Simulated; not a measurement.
# Spin–orbit splittings in YAs

```
Y As
1.0
     0.00000    2.89300    2.89300
     2.89300    0.00000    2.89300
     2.89300    2.89300    0.00000
Y As
1 1
Cartesian
  0.0000 0.0000 0.0000
  2.8930 2.8930 2.8930
```

Atoms are numbered in the order listed.

Conventional cell: a = 5.786 Å, b = 5.786 Å, c = 5.786 Å, α = 90.00°, β = 90.00°, γ = 90.00°. Y (atom 1) is surrounded by 6 As at 2.89 Å. Around As (atom 2) lie 6 Y at 2.89 Å.

The cell is COD entry 9008767, as deposited and not checked against the literature; nothing was relaxed.

All numbers are computed: DFT, PBE, all-electron LAPW, scalar-relativistic; DFT, PBE, all-electron LAPW, Dirac equation with spin-orbit coupling.

The runs use a Γ-centred 12×12×12 k mesh, Fermi–Dirac smearing of 0.05 eV, basis error target 0.25 meV/atom, no spin polarisation.

Levels between -4 and 2 eV, each run counted from its own valence-band top where it has a gap, else its Fermi level. Scalar levels are listed once for both spins; with the coupling every spinor state is counted. Levels near the edges of the range can cross them.

Question: At Γ (0.000, 0.000, 0.000) the scalar-relativistic levels are 0.47 (×3), 1.37 (×3). What are they with spin–orbit coupling?

Answer: 0.22 (×2), 0.58 (×4), 1.36 (×4), 1.40 (×2).

Question: At U (0.625, 0.250, 0.625) the scalar-relativistic levels are -2.74, -2.66, -1.48, 1.32. What are they with spin–orbit coupling?

Answer: -2.75 (×2), -2.65 (×2), -1.48 (×2), 1.32 (×2).

Cost: of two timed runs behind this (inputs of 2 atoms), the shorter needed 32 s of wall time and the longer 6.3 min, on one thread of Arm Neoverse V1 (where recorded). Launch command: `dft run input.yaml --threads 1 --pin off --max-ram 2048MiB --backend cpu --events-out ev --progress --plain --runs-dir out`. Some hosts were shared, so the times are rough. The program was a development build.
